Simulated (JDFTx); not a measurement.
Runs of JDFTx 1.7.0 (patched build) on CsH. The structure is cubic, space group Fm-3m (No. 225). The conventional cell has a = 6.376 Å, b = 6.376 Å, c = 6.376 Å, α = 90.00°, β = 90.00°, γ = 90.00°. Cs (site symmetry m-3m) is surrounded by 6 H at 3.19 Å. Around H (site symmetry m-3m) lie 6 Cs at 3.19 Å. 

```tsv
level	share of exact exchange	gap on the mesh (eV)	pressure (GPa)
PBE0 (exact-exchange share 0.3)	0.3	4.27	0.7
PBE0 (exact-exchange share 0.4)	0.4	4.95	(b)
PBE0 (exact-exchange share 0.1)	0.1	2.92	(a)
PBE0 (exact-exchange share 0.25)	0.25	3.93	0.7
PBE0 (exact-exchange share 0.2)	0.2	3.59	0.7
```

Alike in all rows: task single point; potentials or basis PseudoDojo-SR-PBE-0.5-standard with smoothed tails; no spin polarisation; cell as given; k mesh 2 × 2 × 2; cutoff (eV) 980; smearing fermi-dirac 0.05 eV; the mesh is coarse, so values aren't converged.

Question: Fill in the values left out.

Answer: (a) 0.8; (b) 0.6.

Caveats: all runs use coarse meshes; the hybrid runs on potentials with a model core; the potentials were made for another functional, which shifts forces and pressure; spin-orbit coupling is left out, which moves the levels of the heavy elements.

A k mesh can miss the band edges, and the runs leave out spin-orbit coupling on Cs.

Timing: 5 timed runs behind this (PBE0 single point; inputs of 2 atoms) took 6.1 to 8.5 min of wall time each (median 7.3 min), on one thread of Arm Neoverse V1. Launch command: `jdftx -c 1 -i CsH.in -o CsH.out`. The hosts were shared with other jobs, which can slow a run.
